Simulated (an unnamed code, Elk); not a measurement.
## Core levels of PrCd

```xyz
2
Lattice="3.8200 0.0000 0.0000 0.0000 3.8200 0.0000 0.0000 0.0000 3.8200" Properties=species:S:1:pos:R:3 pbc="T T T"
Pr    1.9100    1.9100    1.9100
Cd    0.0000    0.0000    0.0000
```

Atoms are numbered in the order listed.

The conventional cell has a = 3.820 Å, b = 3.820 Å, c = 3.820 Å, α = 90.00°, β = 90.00°, γ = 90.00°. Pr (atom 1) has 8 Cd at 3.31 Å as nearest neighbours. Cd (atom 2) is surrounded by 8 Pr at 3.31 Å.

The cell is COD entry 9008812, as deposited and not checked against the literature; nothing was relaxed.

Semilocal functionals without a Hubbard term describe localised f shells poorly; where the shell is localised, the real material differs.

Runs of this kind can end on a higher state of the open shell or of the magnetic order, so this needn't be the ground state of the method.

The calculation used DFT, PBE, all-electron APW+lo, Dirac cores, scalar-relativistic bands (Elk 11.2.3 with local patches).

Numerical set-up: a Γ-centred 8×8×8 k mesh, Fermi–Dirac smearing of 0.0816 eV, R·Kmax = 8 on the mean sphere radius, lmax = 10, spin-polarised from start moments Pr1 up, ending with a cell moment of 2.79 μB; the unnamed code's LAPW agrees with Elk's plain run of this crystal in finding no gap and within 0.2 μB a magnetic atom in the moment (where the two part, Elk's levels and gaps are left out).

Levels are Kohn–Sham eigenvalues in eV below the Fermi level. Cores are solved by the Dirac equation on point nuclei, without Breit or QED terms; the bands are scalar-relativistic. These are initial-state values: measured binding energies are usually larger (except deep s levels of the heaviest atoms), while splittings and shifts carry over better.

Pr1 (sphere radius 2.80 bohr, 56.79 e inside): 1s 41778.5, 2s 6717.3, 2p1/2 6348.0, 2p3/2 5865.8, 3s 1448.93, 3p1/2 1291.98, 3p3/2 1196.45, 3d3/2 922.75, 3d5/2 902.17, 4s 287.20, 4p1/2 228.42, 4p3/2 207.77, 4d3/2 111.23, 4d5/2 107.60
Cd2 (sphere radius 2.60 bohr, 46.73 e inside): 1s 26506.9, 2s 3931.7, 2p1/2 3659.9, 2p3/2 3467.4, 3s 730.27, 3p1/2 621.37, 3p3/2 587.00, 3d3/2 394.36, 3d5/2 387.37, 4s 102.62

Q: What are the spin–orbit splittings of the core shells of Cd2?

A: 2p 192.5 eV, 3p 34.4 eV, 3d 7.0 eV.

Wall-clock with 2 atoms in the input: unnamed code, 3.4 min, on one thread (processor not recorded). The unnamed code was a development build.
